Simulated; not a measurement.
**How stiff is this cell of Ta2C?**

Cell: a COD entry, its atoms then relaxed with PBE in this cell.

```
CELL_PARAMETERS angstrom
3.10590 0.00000 0.00000
-1.55295 2.68979 0.00000
0.00000 0.00000 4.94640
ATOMIC_POSITIONS crystal
Ta 0.33333 0.66667 0.25352
Ta 0.66667 0.33333 0.74648
C 0.00000 0.00000 0.00000
```

Sites (sets of like atoms) are named by element and the number of their first atom in this list.

Computed with an electronic-structure code: DFT, PBE, plane waves and PAW, scalar-relativistic, 420 eV cutoff, Γ-centred 17×17×10 k-points, Fermi–Dirac smearing 0.05 eV.

The cell is stretched along z (the third Cartesian axis of the run's cell), x and y held, and the ions relax again each time. Tension counts as positive.

```
strain along z (%)  stress along z (GPa)  stress along x (GPa)
                -3                 -20.4                  -8.9
                -2                 -14.2                  -7.0
                -1                  -8.5                  -5.3
                 0                  -3.1                  -3.7
                +1                   2.0                  -2.3
                +2                   6.7                  -0.9
                +3                     ?                     ?
```

Problem. Estimate the row at +3 % from the others.

Solution. stress along z (GPa): 11.0; stress along x (GPa): 0.3. Worked: parabolas through the other 6 rows give 11.0 and 0.2 GPa at +3 %. Their slopes at zero strain are 522 GPa (the stiffness along z) and 152 GPa (the coupling of z to x). They hold at this cell, where the calculated pressure is 3.5 GPa, and with no gap in the run.

All values belong to this cell and structure model.

Time and hardware: 7 timed runs behind this (inputs of 3 atoms) took 31 to 46 s of wall time each (median 38 s), on one thread of Intel Xeon Platinum 8259CL (Skylake/Cascade Lake). Launch command: `dft run input.yaml --threads 1 --pin off --max-ram 3072MiB --backend cpu --events-out ev --progress --plain --runs-dir out`. The hosts were shared, so the times are rough. The program was a development build.
